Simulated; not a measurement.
Input and command of a plane-wave DFT calculation:

```yaml
crystal:
  lattice:
    - [0.0, 2.4385, 2.4385]
    - [2.4385, 0.0, 2.4385]
    - [2.4385, 2.4385, 0.0]
  atoms:
    - { symbol: "Y", position: [-0.0217482094, 0.0217482094, 0.0] }
    - { symbol: "N", position: [0.5, 0.5, 0.5] }
basis:
  ecutwfc: 420
kpoints:
  mp_grid: { grid: [12, 12, 12] }
hamiltonian:
  xc: lda
scf:
  occupations: { method: gaussian, width: 0.03 }
output:
  forces: true
  stress: true
  eigenvalues: true
```

```bash
dft run input.yaml --threads 1 --pin off --max-ram 1228MiB --backend cpu --events-out ev --progress --plain --runs-dir out
```

Processor: Arm Neoverse N1, 1 thread, on a host shared with other jobs.

How long does it run, and how much memory does it take?

About 13 s on 1 thread of Arm Neoverse N1, on a shared host, peak memory 0.44 GiB. It solves 12 bands at 280 k points (the mesh reduced by the symmetry that the task leaves, which can be less than the crystal's) with about 537 plane waves, in 6 SCF iterations.
